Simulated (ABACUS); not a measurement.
# C (Fd-3m) in ABACUS: settings compared, part 2 of 2

ABACUS 3.10.1. Earlier steps stand in the parts before.

## Step 3: Single point, PBE

run_abacus.py

```python
"""ABACUS run from a structure file: ASE reads it, the script writes STRU, KPT and INPUT."""
import re
import subprocess
import spglib
from ase import Atoms
from ase.io import read
from ase.units import Bohr

atoms = read("C.cif")
cell, frac, numbers = spglib.standardize_cell((atoms.cell[:], atoms.get_scaled_positions(), atoms.numbers), to_primitive=True, symprec=1e-4)
atoms = Atoms(numbers=numbers, cell=cell, scaled_positions=frac, pbc=True)  # the primitive cell
atoms = atoms[(-atoms.numbers).argsort(kind="stable")]  # ABACUS lists atoms element by element
pseudo = {'C': 'C_ONCV_PBE-1.2.upf'}
orbital = {'C': 'C_confined-atom_6au_3s3p2d1f.orb'}
magmoms = None
kmesh = [12, 12, 12]
params = {
    'suffix': 'C',
    'calculation': 'scf',
    'basis_type': 'lcao',
    'pseudo_dir': './',
    'orbital_dir': './',
    'symmetry': 1,
    'dft_functional': 'pbe',
    'ecutwfc': 100,
    'pseudo_rcut': 10,
    'nspin': 1,
    'nbands': 14,
    'ks_solver': 'genelpa',
    'smearing_method': 'fd',
    'smearing_sigma': 0.00367493,
    'scf_thr': 1e-07,
    'scf_nmax': 100,
    'mixing_type': 'broyden',
    'mixing_beta': 0.7,
    'cal_force': 1,
    'cal_stress': 1,
    'out_mul': 1,
    'out_chg': 1,
}

symbols = atoms.get_chemical_symbols()
elements = list(dict.fromkeys(symbols))
lines = ["ATOMIC_SPECIES"] + [f"{e} {atoms.get_masses()[symbols.index(e)]:.4f} {pseudo[e]}" for e in elements]
if orbital:
    lines += ["", "NUMERICAL_ORBITAL"] + [orbital[e] for e in elements]
lines += ["", "LATTICE_CONSTANT", f"{1 / Bohr:.10f}", "", "LATTICE_VECTORS"]
lines += [" ".join(f"{x:.10f}" for x in v) for v in atoms.cell]
lines += ["", "ATOMIC_POSITIONS", "Direct"]
for e in elements:
    lines += ["", e, "0.0", str(symbols.count(e))]
    for i, p in enumerate(atoms.get_scaled_positions(wrap=False)):
        if symbols[i] == e:
            mag = "" if magmoms is None else " mag " + " ".join(str(x) for x in (magmoms[i] if isinstance(magmoms[i], list) else [magmoms[i]]))
            lines.append(" ".join(f"{x:.10f}" for x in p) + " 1 1 1" + mag)
open("STRU", "w").write("\n".join(lines) + "\n")
open("KPT", "w").write("K_POINTS\n0\nGamma\n%d %d %d 0 0 0\n" % tuple(kmesh))
open("INPUT", "w").write("INPUT_PARAMETERS\n" + "".join(f"{k:<20s}{v}\n" for k, v in params.items()))

done = subprocess.run(['mpirun', '-np', '4', 'abacus'])
if done.returncode:
    raise SystemExit(done.returncode)
log = open("OUT.C/running_scf.log").read()
print("final energy (eV):", re.findall(r"FINAL_ETOT_IS (\S+)", log))
```

C.cif is that of step 2.

Potentials or basis: SG15 ONCV 1.2 PBE, TZDP LCAO (the cutoffs set its grid).

On the command line:

```
$ OMP_NUM_THREADS=1 python run_abacus.py > log
```

running log:

```text
ABACUS v3.10.1

               Atomic-orbital Based Ab-initio Computation at UStc

 ------------------------------------------------------------------------------------

 READING GENERAL INFORMATION
                           global_out_dir = OUT.C/
                           global_in_card = INPUT
                               pseudo_dir = ./
                              orbital_dir = ./
                                    DSIZE = 4
                                    GSIZE = 1

 READING UNITCELL INFORMATION
                                    ntype = 1
                  lattice constant (Bohr) = 1.88973
              lattice constant (Angstrom) = 1

 READING ATOM TYPE 1
[... 421 lines left out ...]
       7        22.1396    3.37290e-54
       8        28.9443        0.00000
       9        34.8115        0.00000
      10        38.0193        0.00000
      11        38.2863        0.00000
      12        38.2863        0.00000
      13        49.0781        0.00000
      14        49.0781        0.00000

[... levels at 66 further k points ...]

 correction force for each atom along direction 1 is -1.32810e-14
 correction force for each atom along direction 2 is 3.66287e-14
 correction force for each atom along direction 3 is -9.75608e-15
------------------------------------------------------------------------------------------
 TOTAL-FORCE (eV/Angstrom)
------------------------------------------------------------------------------------------
                        C1         0.0000000000         0.0000000000         0.0000000000
                        C2         0.0000000000         0.0000000000         0.0000000000
------------------------------------------------------------------------------------------

----------------------------------------------------------------
 TOTAL-STRESS (KBAR)
----------------------------------------------------------------
        16.1473204729         0.0000000000        -0.0000000000
         0.0000000000        16.1473204729        -0.0000000000
         0.0000000000        -0.0000000000        16.1473204729
----------------------------------------------------------------
 TOTAL-PRESSURE: 16.147320 KBAR

 --------------------------------------------
 !FINAL_ETOT_IS -309.9930909301468773 eV
 --------------------------------------------
```

STRU:

```text
ATOMIC_SPECIES
C 12.0110 C_ONCV_PBE-1.2.upf

NUMERICAL_ORBITAL
C_confined-atom_6au_3s3p2d1f.orb

LATTICE_CONSTANT
1.8897261258

LATTICE_VECTORS
0.0000000000 1.7833700000 1.7833700000
1.7833700000 0.0000000000 1.7833700000
1.7833700000 1.7833700000 0.0000000000

ATOMIC_POSITIONS
Direct

C
0.0
2
0.2500000000 0.2500000000 0.2500000000 1 1 1
0.0000000000 0.0000000000 -0.0000000000 1 1 1
```

Hardware: 4 MPI ranks of AMD EPYC 9R45 (Zen 5), shared host.

What came out:

| Item | Value |
| --- | --- |
| Free energy | -309.9931 eV |
| Pressure | 1.6 GPa |
| Band gap on the k mesh | 4.21 eV, indirect (least direct gap 5.61 eV) |

Caveat: the atomic orbitals were generated for these runs and aren't a published set; the basis of atomic orbitals isn't converged, which shifts pressures, moduli and gaps.

## Step 4: Single point, MS2

run_abacus.py, as its differences from that of step 3:

```diff
@@ -3,4 +3,2 @@
 import subprocess
-import spglib
-from ase import Atoms
 from ase.io import read
@@ -8,10 +6,8 @@
 
-atoms = read("C.cif")
-cell, frac, numbers = spglib.standardize_cell((atoms.cell[:], atoms.get_scaled_positions(), atoms.numbers), to_primitive=True, symprec=1e-4)
-atoms = Atoms(numbers=numbers, cell=cell, scaled_positions=frac, pbc=True)  # the primitive cell
+atoms = read("C.xyz")
 atoms = atoms[(-atoms.numbers).argsort(kind="stable")]  # ABACUS lists atoms element by element
 pseudo = {'C': 'C_ONCV_PBE-1.2.upf'}
-orbital = {'C': 'C_confined-atom_6au_3s3p2d1f.orb'}
+orbital = {}
 magmoms = None
-kmesh = [12, 12, 12]
+kmesh = [8, 8, 8]
 params = {
@@ -19,8 +15,7 @@
     'calculation': 'scf',
-    'basis_type': 'lcao',
+    'basis_type': 'pw',
     'pseudo_dir': './',
-    'orbital_dir': './',
     'symmetry': 1,
-    'dft_functional': 'pbe',
-    'ecutwfc': 100,
+    'dft_functional': 'MGGA_X_MS2+GGA_C_REGTPSS',
+    'ecutwfc': 95,
     'pseudo_rcut': 10,
@@ -28,6 +23,6 @@
     'nbands': 14,
-    'ks_solver': 'genelpa',
+    'ks_solver': 'dav',
     'smearing_method': 'fd',
     'smearing_sigma': 0.00367493,
-    'scf_thr': 1e-07,
+    'scf_thr': 1e-08,
     'scf_nmax': 100,
@@ -37,4 +32,5 @@
     'cal_stress': 1,
-    'out_mul': 1,
+    'mixing_tau': 1,
     'out_chg': 1,
+    'kpar': 4,
 }
```

C.xyz

```xyz
2
Lattice="0.0000000000 1.7833700000 1.7833700000 1.7833700000 0.0000000000 1.7833700000 1.7833700000 1.7833700000 0.0000000000" Properties=species:S:1:pos:R:3 pbc="T T T"
C      2.6750550000      2.6750550000      2.6750550000
C      1.7833700000      1.7833700000      1.7833700000
```

Potentials or basis: SG15 ONCV 1.2 PBE, plane waves.

On the command line:

```
$ OMP_NUM_THREADS=1 python run_abacus.py > log
```

The run converged. Its results:

```
Free energy            : -300.3874 eV
Pressure               : 115.4 GPa
Band gap on the k mesh : 5.30 eV, indirect (least direct gap 7.31 eV)
```

Levels at points of the mesh, in eV from the valence-band top:
```csv
k point,band 2,band 3,band 4,band 5,band 6,band 7
"(0.00, 0.00, 0.00)",0.00,0.00,0.00,7.31,7.31,7.31
"(0.50, 0.50, 0.50)",-13.76,-2.82,-2.82,10.26,10.26,10.36
"(0.50, 0.50, 0.00)",-13.49,-6.39,-6.39,5.89,5.89,19.71
```

Caveat: the pressure on the cell as given is tens of GPa; the potentials were made for another functional, which shifts forces and pressure. A k mesh can miss the band edges.

## Step 5: The runs side by side

| task | level | potentials or basis | cell | k mesh | cutoff (eV) | optimiser | force threshold | max steps | cell moves | SCF threshold on the density | gap on the mesh (eV) | pressure (GPa) |
| --- | --- | --- | --- | --- | --- | --- | --- | --- | --- | --- | --- | --- |
| relaxation of cell and atoms | OLYP | SPMS ONCV 1.0 PBE, plane waves | relaxed | 10 × 10 × 10 | 1116 | ASE FIRE | 0.01 eV/Å | 60 | yes | 1e-08 | 4.42 | 0.0 |
| single point | PBE | SG15 ONCV 1.2 PBE, TZDP LCAO (the cutoffs set its grid) | as given | 12 × 12 × 12 | 1361 | - | - | - | - | 1e-07 | 4.21 | 1.6 |
| single point | MS2 | SG15 ONCV 1.2 PBE, plane waves | as given | 8 × 8 × 8 | 1293 | - | - | - | - | 1e-08 | 5.30 | 115.4 |

Alike in all rows: no spin polarisation; smearing fermi-dirac 0.05 eV.

Caveats: the potentials were made for another functional, which shifts forces and pressure (some runs); the atomic orbitals were generated for these runs and aren't a published set (some runs); the basis of atomic orbitals isn't converged, which shifts pressures, moduli and gaps (some runs); the pressure on the cell as given is tens of GPa (some runs).

Absolute energies hang on the potentials; compare differences alone.
